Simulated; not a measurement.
**All-electron card of CoCl2**

```xyz
3
Lattice="1.7720 1.0231 5.8100 -1.7720 1.0231 5.8100 0.0000 -2.0461 5.8100" Properties=species:S:1:pos:R:3 pbc="T T T"
Co    0.0000    0.0000    0.0000
Cl    0.0000    0.0000    4.3575
Cl    0.0000    0.0000   13.0725
```

Atoms are numbered in the order listed.

The geometry is COD entry 9009126, unchecked; take it as a test cell. Its inner coordinates are ideal values, not refined ones.

Semilocal functionals without U often leave such compounds metallic or with too small a gap, and the real magnetic order may differ.

Other magnetic orders may lie lower; this is the state that the run reached.

Levels of theory: DFT, PBE, all-electron LAPW, scalar-relativistic; DFT, PBE, PAW with the program's default frozen-core files, scalar-relativistic; DFT, PBE, all-electron PAW with datasets made for the crystal, scalar-relativistic.

For LAPW: a Γ-centred 11×11×11 k mesh, Fermi–Dirac smearing of 0.08 eV, basis error target 0.5 meV/atom, spin-polarised from start moments Co1 2 μB. PAW takes a cutoff of 420 eV at this cell. The crystal-made all-electron datasets (AE datasets) take a cutoff of 260 eV at this cell. The runs share mesh, smearing and spin set-up. Values come from LAPW unless marked.

```yaml
Pressure_at_this_cell: -3.05 GPa
Band_gap: 0.40 eV, indirect from F (0.5, 0, 0.5) to Γ
Stress_xx_yy_zz_compression_positive: -2.45, -2.45, -4.26 GPa
Largest_force: 0.986 eV/Å on Cl2
Moment_of_the_cell: 3.00 μB
Moments_in_the_spheres: Co1 2.58, Cl2 0.17 μB
Smallest_direct_gap_on_the_path: 0.50 eV
Löwdin_charges_with_0.16_e_of_the_cell_spilling_out_of_the_atomic_basis_so_their_sizes_and_signs_hang_on_that_basis: Co1 1.02, Cl2 -0.43 e
Bader_charges_from_the_PAW_run: Co1 +1.11, Cl2 -0.55 e
Contact_hyperfine_fields_crystal-made_datasets: Co1 -19.7, Cl2 7.1 T, core polarisation included, positive along the moment of the spin-up electrons
Volume_per_atom: 21.07 Å³
```

Time and hardware: 3 timed runs behind this (inputs of 3 atoms) took 45 s to 2.1 min of wall time each, on one thread (processor not recorded). The program was a development build.
